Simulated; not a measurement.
**AlPO4: field gradients at two levels of theory**

Cell: a COD entry, its atoms then relaxed with PBE in this cell.

Space group P3_121 (No. 152); a = 4.9458, c = 10.9526 Å, γ = 120.00°.

| site | Wyckoff | site symmetry | x | y | z |
| --- | --- | --- | --- | --- | --- |
| Al | 3a | .2. | 0.4628 | 0.0000 | 0.3333 |
| P | 3b | .2. | 0.4627 | 0.0000 | 0.8333 |
| O7 | 6c | 1 | 0.4131 | 0.2985 | 0.3947 |
| O13 | 6c | 1 | 0.4113 | 0.2641 | 0.8806 |

One atom of each set is listed.

First run. Method: Kohn–Sham DFT, PBE, plane waves and PAW, scalar-relativistic, 420 eV cutoff, Γ-centred 5×5×2 k-points, Fermi–Dirac smearing 0.02 eV.

```
site  V_zz (10²¹ V/m²)     η
  Al              1.01  0.37
   P              0.45  0.88
  O7             10.64  0.21
 O13             10.59  0.16
```

Second run. The same atoms and settings, except that the functional is r2SCAN and the cutoff is 500 eV.

Question: What does the second run give?

Answer: 

```tsv
site	V_zz	η	change of V_zz
Al	0.97	0.35	-0.04
P	0.43	0.92	-0.02
O7	10.71	0.21	+0.07
O13	10.65	0.15	+0.06
```

The largest change of V_zz is on O7, from 10.64 to 10.71. The whole tensor moves most on O13, by 0.17 along its most changed direction. In per cent, |V_zz| changes by -4 on Al, +1 on O (all sites that start above 0.5).

For the second run: The largest force is 0.5 eV/Å, so the atoms aren't at the calculated equilibrium and relaxing them would move these values. With these PAW files V_zz is typically within 2 to 3 % of all-electron values, but misses above 10 % occur on Al.

Run times: of two timed runs behind this (inputs of 18 atoms), the shorter took 50 s of wall time and the longer 85 s, on one thread of Arm Neoverse V1. Launch command: `dft run input.yaml --threads 1 --pin off --max-ram 2560MiB --backend cpu --events-out ev --progress --plain --runs-dir out`. The hosts were shared with other jobs. The program was a development build.
